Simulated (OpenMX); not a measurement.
PbO (Litharge) in OpenMX: convergence with VNA

Crystal: PbO (Litharge).

```
Pb O
1.0
     3.99000    0.00000    0.00000
     0.00000    3.99000    0.00000
     0.00000    0.00000    5.01000
Pb O
2 2
Direct
  0.51530 0.01524 0.76552
  0.98208 0.50450 0.27086
  0.46143 0.49551 0.01156
  0.98441 0.00854 0.93777
```

The cell isn't the ideal one: atoms moved at random, drawn with an rms of 0.15 Å.

| Quantity | Value |
| --- | --- |
| Program | OpenMX 3.8.5 |
| Task | convergence study |
| Functional | PBE |
| Potentials or basis | OpenMX 2013 PBE set, Pb8.0-s3p2d2, O6.0-s2p2, grid cutoff 500 Ry |
| k mesh | 5 × 5 × 5 |
| Occupations | fermi-dirac, width 0.05 eV |
| Spin | no spin polarisation |

These are the settings of the first run; the series varies VNA, with any setting tied to it.

Hardware: 1 thread of Arm Neoverse V2, on a shared host.

**Question.** The values tried are 1 3, 2 4, 3 6, 4 8, 5 10, 6 12, 6 16, loosest first. From which on does the energy stay within 1 meV/atom of the tightest run that finished?

**Answer.** From 6 12 on.

```tsv
VNA	energy less the tightest run, at zero smearing (meV/atom)	pressure (GPa)	largest force (eV/Å)	gap on the mesh (eV)	SCF cycles	CPU time (s)	peak memory (GiB)
1 3	118.93	8.30	3.265	1.021	20	140	1.6
2 4	37.16	7.53	3.200	1.093	20	130	1.6
3 6	-8.70	6.97	3.370	1.057	16	120	1.6
4 8	-5.92	7.12	3.412	1.041	20	140	1.6
5 10	1.55	7.28	3.338	1.049	20	130	1.7
6 12	0.44	7.28	3.321	1.049	20	140	1.7
6 16	0.00	7.27	3.321	1.049	20	140	1.8
```

Against the tightest run, the pressure stays within 0.1 GPa from 5 10 on; the largest force stays within 0.005 eV/Å from 6 12 on; the gap on the mesh stays within 0.01 eV from 3 6 on. The tightest run that finished is the yardstick and may itself not be fully converged.

Caveat, for the tightest run too: spin-orbit coupling is left out, which as a rule narrows the gap of such compounds by several tenths of an eV; an odd mesh through Γ misses points on the zone boundary, where band edges often lie; the basis of atomic orbitals isn't converged, which shifts pressures, moduli and gaps.
